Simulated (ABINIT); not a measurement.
YC2:

```
CELL_PARAMETERS angstrom
-1.83855 1.83855 3.09410
1.83855 -1.83855 3.09410
1.83855 1.83855 -3.09410
ATOMIC_POSITIONS crystal
Y 0.00000 0.00000 0.00000
C 0.60490 0.60490 0.00000
C 0.39510 0.39510 0.00000
```

- Program: ABINIT 10.8.3 (patched build)
- Task: single point
- Functional: PBE
- Potentials or basis: JTH PAW PBE v2.0
- Cutoff: 517 eV
- k mesh: 10 × 10 × 10
- Occupations: fermi-dirac, width 0.05 eV
- Spin: no spin polarisation

On this cell: pressure 0.2 GPa; largest force 0.179 eV/Å; band gap on the k mesh none (metal or under the smearing width).

The same run follows on a disturbed copy (atoms moved at random, drawn with an rms of 0.05 Å):

```
Y C
1.0
    -1.83855    1.83855    3.09410
     1.83855   -1.83855    3.09410
     1.83855    1.83855   -3.09410
Y C
1 2
Cartesian
  -0.0360 0.0216 -0.0183
  -0.0067 0.0019 3.7752
  -0.0045 -0.0138 2.4002
```

Q: What does the disturbed cell give?

A: The energy (extrapolated to zero smearing) moves by +48.9 meV/atom; pressure -4.6 GPa; largest force 3.582 eV/Å; band gap on the k mesh none (metal or under the smearing width).

Forces on the atoms (eV/Å):
```
Y    0.197 -0.182  0.140
C   -0.083 -0.018 -3.581
C   -0.114  0.199  3.441
```

Stress tensor (GPa, compression positive):
```
 -0.14  -0.11   0.00
 -0.11  -0.14  -0.11
  0.00  -0.11 -13.65
```

Caveats: the atomic spheres overlap.

Run times: of two timed runs behind this (PBE single point; inputs of 3 atoms), the shorter took 51 s of wall time and the longer 4.3 min, on one thread of Arm Neoverse V1. Launch command: `abinit run.abi > log 2>&1`. The hosts were shared with other jobs.
